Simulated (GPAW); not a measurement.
# BaZrO3: relaxation of cell and atoms with PBEsol

Crystal: BaZrO3.

```xyz
5
Lattice="4.1913 0.0000 0.0000 0.0000 4.1913 0.0000 0.0000 0.0000 4.1913" Properties=species:S:1:pos:R:3 pbc="T T T"
Ba    0.0000    0.0000    0.0000
Zr    2.0957    2.0957    2.0957
O     2.0957    2.0957    0.0000
O     2.0957    0.0000    2.0957
O     0.0000    2.0957    2.0957
```

| Item | Value |
| --- | --- |
| Program | GPAW 26.7.0 |
| Task | relaxation of cell and atoms |
| Functional | PBEsol |
| Potentials or basis | PAW data sets generated in the run's folder for this functional |
| Cutoff | 800 eV |
| Basis | pw |
| k mesh | 6 × 6 × 6 |
| Occupations | fermi-dirac, width 0.05 eV |
| Spin | no spin polarisation |
| Target pressure | 20 GPa |
| Maxiter | 150 |
| Optimizer | BFGS |
| Fmax | 0.02 eV/Å |
| Max steps | 60 |
| Target pressure | 20 GPa |
| Convergence | density=1e-05 forces=0.0001 |

```json
{
 "Relaxed volume": "13.23 Å³/atom",
 "Relaxed cell": "a = 4.044 Å, b = 4.044 Å, c = 4.044 Å, α = 90.00°, β = 90.00°, γ = 90.00°",
 "Space group after relaxing (to 0.05 Å)": "Pm-3m (No. 221)",
 "Energy change on relaxing (the enthalpy is what falls)": "+77.3 meV/atom",
 "Ionic steps": "4",
 "Pressure after relaxing": "19.8 GPa",
 "Band gap on the k mesh": "3.32 eV, indirect (least direct gap 3.36 eV)"
}
```

Step by step:
```tsv
step	energy change (eV)	largest force (eV/Å)	pressure (GPa)	volume (Å³)
1	0.0000	0.0000	-1.53	73.63
2	-0.0004	0.0000	1.23	72.39
3	0.4873	0.0000	22.65	65.38
4	0.3864	0.0000	19.76	66.13
```

Final structure:
```yaml
crystal:
  lattice:
    - [4.04395, 0.00000, 0.00000]
    - [0.00000, 4.04395, 0.00000]
    - [0.00000, 0.00000, 4.04395]
  atoms:
    - { symbol: Ba, position: [0.00000, 0.00000, 0.00000] }
    - { symbol: Zr, position: [0.50000, 0.50000, 0.50000] }
    - { symbol: O, position: [0.50000, 0.50000, 0.00000] }
    - { symbol: O, position: [0.50000, 0.00000, 0.50000] }
    - { symbol: O, position: [0.00000, 0.50000, 0.50000] }
```

Levels at points of the mesh, in eV from the valence-band top:
```csv
k point,band 16,band 17,band 18,band 19,band 20,band 21,band 22,band 23,band 24,band 25
"(0.00, 0.00, 0.00)",-1.18,-1.18,-0.05,-0.05,-0.05,3.32,3.32,3.32,4.70,4.70
"(0.50, 0.00, 0.00)",-1.93,-1.90,-1.90,-0.22,-0.22,3.86,6.40,6.40,6.81,7.20
"(0.50, 0.50, 0.00)",-2.80,-0.90,-0.90,-0.46,-0.08,6.35,6.35,7.01,7.14,8.55
"(0.50, 0.50, 0.50)",-2.55,-2.55,0.00,0.00,0.00,6.37,6.37,6.37,7.95,7.95
```

Wall time 2.8 min on 1 thread of Arm Neoverse V2, on a shared host, peak memory 0.29 GiB.

Caveat: the real-space grid changes only in steps as the cell moves; spin-orbit coupling is left out, which moves the levels of the heavy elements. A k mesh can miss the band edges.
